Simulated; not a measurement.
MnRh (P4/mmm); start Mn1↑ Mn2↓.

```xyz
4
Lattice="0.0000 2.7789 3.5600 2.7789 0.0000 0.0000 0.0000 2.7789 -3.5600" Properties=species:S:1:pos:R:3 pbc="T T T"
Mn    0.0000    0.0000    0.0000
Mn    0.0000    2.7789    0.0000
Rh    1.3895    1.3895    1.7800
Rh    1.3895    1.3895   -1.7800
```

Geometry: a structure as deposited in COD, repeated to hold the magnetic orders; nothing is relaxed.

Functional, mesh and filling: PBE, 7×11×7 k mesh, Fermi–Dirac smearing of 0.05 eV. PAW means the program on its default frozen-core files. Site moments are integrated in spheres about the atoms. Start moments (μB): Mn1 4, Mn2 -4.

The self-consistent cycle went as follows.

```
iteration  Harris–Foulkes energy less the last (meV)  density residual (eV)  M (μB)  ∫|m| (μB)
        1                                  -2542.593                3.1e+01  0.0000     6.2859
        2                                   -623.957                5.6e+00  0.0000     7.1947
        3                                    -29.208                4.9e-01  0.0000     7.2852
        4                                     18.154                1.7e-01  0.0000     7.2762
        5                                      4.709                3.5e-02  0.0000     7.2178
        6                                    -11.240                1.7e-01  0.0000     7.1186
        7                                      0.222                2.8e-03  0.0000     7.1285
        8                                      0.033                3.9e-05  0.0000     7.1136
        9                                     -0.010                1.3e-04  0.0000     7.1070
       10                                      0.000                6.6e-06  0.0000     7.1040
       11                                      0.000                1.1e-06  0.0000     7.1041
       12                                      0.000                4.9e-09  0.0000     7.1041
```

Site moments (μB): Mn1 3.26, Mn2 -3.26, Rh3 0.00, Rh4 0.00. Cell moment 0.00 μB.

The runs typed with the search for lower states off end where their start leads. The magnetic state is the one that this cell and start allow. It needn't be the compound's measured order, which may need a larger cell or be absent.

The run behind this (4 atoms in its input) took 8.9 s (wall time) on 2 threads of Arm Neoverse V2, with a peak memory of 0.55 GiB. Launch command: `dft run input.yaml --threads 2 --pin off --max-ram 6144MiB --backend cpu --events-out ev --progress --plain --runs-dir out`. The host was shared with other jobs. The program was a development build.
